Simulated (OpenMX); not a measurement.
**AlBW under changes of volume**

One of the cells (11.543 Å³/atom); the others are scaled copies at fixed shape and fractional positions:

```
W Al B
1.0
     1.60298   -6.95870    0.00000
     1.60298    6.95870    0.00000
     0.00000    0.00000    3.10445
W Al B
2 2 2
Cartesian
  1.6030 -5.7003 0.7761
  1.6030 5.7003 2.3283
  1.6030 2.7816 2.3283
  1.6030 -2.7816 0.7761
  1.6030 0.4804 2.3283
  1.6030 -0.4804 0.7761
```

The cell comes from a database or a generator and needn't be the stable form of this composition.

| Item | Value |
| --- | --- |
| Program | OpenMX 3.8.5 |
| Functional | PBE |
| Potentials or basis | OpenMX 2013 PBE set, W7.0-s3p2d2, Al7.0-s2p1d1, B7.0-s2p2, fixed grid of 36 × 36 × 36 points |
| k mesh | 9 × 9 × 9 |
| Occupations | fermi-dirac, width 0.05 eV |
| Spin | no spin polarisation |

| volume (Å³/atom) | energy over the lowest point (meV/atom) | largest force (eV/Å) |
| --- | --- | --- |
| 10.850 | ? | ? |
| 11.081 | 50.38 | 1.056 |
| 11.312 | 26.23 | 0.897 |
| 11.543 | 10.24 | 0.748 |
| 11.774 | 1.67 | 0.607 |
| 12.005 | 0.00 | 0.476 |
| 12.236 | 4.68 | 0.353 |

What does the run at 10.850 Å³/atom give?

Energy over the lowest point 83.84 meV/atom; largest force 1.230 eV/Å.

Worked out: A Birch-Murnaghan fit of order 3 (a polynomial in V^(-2/3)) to the other rows has its minimum at 11.95 Å³/atom with B0 = V·E''(V) = 232 GPa and B' = 3.2 at fixed shape and positions, which overstates the stiffness. It gives 83.32 meV/atom at 10.850 Å³/atom, against the run's 83.84.

Energies are extrapolated to zero smearing.

Caveats: the basis of atomic orbitals isn't converged, which shifts pressures, moduli and gaps; forces of over 1 eV/Å show positions far from the minimum, so gaps and moduli don't describe the material at rest (some runs).

Run times: 7 timed runs behind this (PBE single point; inputs of 6 atoms) took 3.4 to 4 min of wall time each (median 3.9 min), on one thread of Arm Neoverse V1. Launch command: `openmx AlBW.dat -nt 1 > AlBW.std`. The hosts were shared with other jobs, which can slow a run.
